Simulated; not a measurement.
# TiNi: strain energy, fitted

TiNi, Pm-3m, a = 3.011 Å. The structure is a COD entry; whether it is the stable form wasn't checked. The program: PBE, PAW, 420 eV, Γ-centred 14×14×14 mesh on 2 atoms, Gaussian smearing 0.10 eV; no spin polarisation. Series: uniaxial strain along c, with a, b and atoms relaxed; x is the strain in per cent. y is the free energy over the unstrained cell, V0 = 13.651 Å³/atom.

```tsv
x (%)	y (meV/atom)
-4.5	?
-3.0	0.59
-1.5	0.14
0.0	0.00
1.5	0.32
3.0	1.52
4.5	3.32
```

Fit y = c2 x² + c3 x³ to the other rows, turn c2 into a modulus, and predict the missing energy.

Least squares on the rows shown. y = 0.1082 x² + 0.01313 x³. In eV per unit strain² c2 is 1.082; this is Young's modulus along the axis (E = ½ Y V0 ε²): 2 × 1.082 × 160.2 / (13.651) = 25 GPa. With a term in x⁴ added, the coefficient of x² becomes 0.1352, 25 % more, which shows how far this figure hangs on the form. At x = -4.5 the fit asked for gives 0.99 meV/atom. The run gave 1.92 meV/atom, so the fit is 0.93 meV/atom too low, 28 % of the span of the series, against an rms of 0.10 meV/atom on the fitted rows. The row lies outside the fitted range. With a term in x⁴ added, a fit to the same known rows predicts 0.26 meV/atom, further off still.

Spin polarisation was left out, and a magnetic state may lie lower.

Wall-clock times with 2 atoms in the input, where recorded: PBE single point, 5.7 s; PBE cell relaxation (6 runs), 58 to 65 s each. They ran on one thread (processor not recorded). The times give a sense of scale, and aren't a controlled comparison. The program was a development build.
